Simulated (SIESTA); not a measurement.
The system is ZrO2.

```xyz
12
Lattice="5.2600 0.0000 0.0000 0.0000 5.0680 0.0000 0.0000 0.0000 5.0770" Properties=species:S:1:pos:R:3 pbc="T T T"
Zr    2.7878    3.7148    1.2692
Zr    2.4722    1.3532    3.8077
Zr    0.1578    1.3532    1.2692
Zr    5.1022    3.7148    3.8077
O     3.8345    2.3465    2.5385
O     1.4255    2.7215    0.0000
O     1.2045    2.7215    2.5385
O     4.0555    2.3465    0.0000
O     4.5289    4.7234    2.0003
O     0.7311    0.3446    4.5388
O     1.8989    0.3446    2.0003
O     3.3611    4.7234    4.5388
```

Measurements of this composition are mostly on another form, of space group No. 14.

Base run:

```yaml
Program: SIESTA 5.4.2
Functional: LDA
Potentials_or_basis: PseudoDojo 0.4 standard (LDA files)
Basis: DZP (energy shift 0.003 Ry; two zetas on semicore shells)
Grid_cutoff: 800 Ry
Energy_shift: 0.003 Ry
k_mesh: 5 × 5 × 5
Occupations: fermi-dirac, width 0.05 eV
Spin: no spin polarisation
```

Its results: band gap on the k mesh 3.61 eV, indirect (least direct gap 3.78 eV); pressure -0.7 GPa; largest force 0.260 eV/Å.

Task: The run is repeated on the same cell with these changes: functional from LDA to PBEsol; potentials or basis from PseudoDojo 0.4 standard (LDA files) to PseudoDojo 0.4 standard (PBEsol files). What comes out?

Result: Band gap on the k mesh 3.64 eV, indirect (least direct gap 3.81 eV); pressure 4.5 GPa; largest force 0.266 eV/Å.

Caveats: the basis of atomic orbitals isn't converged, which shifts pressures, moduli and gaps.

Wall times with 12 atoms in the input: PBEsol band structure, 3.6 min; LDA band structure, 3.8 min. They ran on one thread of Arm Neoverse V2. Launch command: `siesta < ZrO2.fdf > ZrO2.out 2>&1`. The times give a sense of scale, and aren't a controlled comparison. The hosts were shared with other jobs.
